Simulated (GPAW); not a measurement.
Runs of GPAW 26.7.0 on SnO2 (Cassiterite). It takes space group P4_2/mnm (No. 136, tetragonal). Conventional cell: a = 4.738 Å, b = 4.738 Å, c = 3.187 Å, α = 90.00°, β = 90.00°, γ = 90.00°. Sn (site symmetry mmm) is surrounded by 6 O at 2.05 to 2.06 Å. O (site symmetry m2m) is surrounded by 3 Sn at 2.05 to 2.06 Å. 

```tsv
task	level	potentials or basis	spin	cell	band path	band points	spin axis theta (degrees)	spin axis phi (degrees)	optimizer	gap on the mesh (eV)	pressure (GPa)	relaxed volume (Å³/atom)	largest force (eV/Å)
band structure	PW91	PAW data sets generated in the run's folder for this functional, pw	SOC, no magnetisation	as given	GXMGZRAZ,XR,MA	60	0	0	-	1.30	8.6	-	0.25
relaxation of cell and atoms	AM05+D4	PAW data sets generated in the run's folder for this functional, pw	off	relaxed	-	-	-	-	BFGS	1.17	0.0	12.00	0.02
band structure	M06-L	GPAW PAW data sets (gpaw-data 1.2.1), pw	SOC, no magnetisation	as given	GXMGZRAZ,XR,MA	100	54.7	45	-	1.74	4.4	-	0.22
band structure	r2SCAN	GPAW PAW data sets (gpaw-data 1.2.1), pw	SOC, no magnetisation	as given	GXMGZRAZ,XR,MA	60	90	0	-	2.02	1.8	-	(a)
relaxation of cell and atoms	PBE	GPAW PAW data sets (gpaw-data 1.2.1), pw	off	relaxed to -2 GPa	-	-	-	-	BFGS	0.69	-1.7	-	0.04
band structure	PBEsol	PAW data sets generated in the run's folder for this functional, pw	SOC, no magnetisation	as given	GXMGZRAZ,XR,MA	80	90	0	-	1.21	3.2	-	0.19
band structure	WC	PAW data sets generated in the run's folder for this functional, pw	SOC, no magnetisation	as given	GXMGZRAZ,XR,MA	60	0	0	-	1.20	3.1	-	0.19
relaxation of cell and atoms	r4SCAN	GPAW PAW data sets (gpaw-data 1.2.1), pw	off	relaxed	-	-	-	-	BFGS	(b)	0.0	12.00	-
relaxation of cell and atoms	revPBE	the program's PAW data sets (release 1.2.1) made for this functional, pw	off	relaxed	-	-	-	-	BFGS	0.69	0.1	12.71	-
```

Alike in all rows: k mesh 4 × 4 × 5; cutoff (eV) 800; smearing fermi-dirac 0.05 eV.

Task: Estimate the missing entries.

Result: (a) 0.21; (b) 1.84.

Caveats: spin-orbit coupling was added after a scalar SCF, so levels and gaps hold it while energy, forces, pressure and moments don't (some runs); this program's spin-orbit splittings come out too wide for heavy elements (some runs); the real-space grid changes only in steps as the cell moves (some runs); spin-orbit coupling is left out, which moves the levels of the heavy elements (some runs); the PAW data sets were made with another functional, which shifts forces and pressure a little (some runs).

A k mesh can miss the band edges, and rows without SOC leave out spin-orbit coupling on Sn.

Time and hardware: 9 timed runs behind this (inputs of 6 atoms) took 3.2 to 18 min of wall time each (median 7.8 min), on one thread of Arm Neoverse V1 or Arm Neoverse V2. Of these: WC band structure, 3.2 min; AM05+D4 cell relaxation, 3.8 min; PBEsol band structure, 4.1 min; PBE cell relaxation, 8.9 min; revPBE cell relaxation, 12 min; r4SCAN cell relaxation, 18 min. The times give a sense of scale, and aren't a controlled comparison. The hosts were shared, so the times are rough.
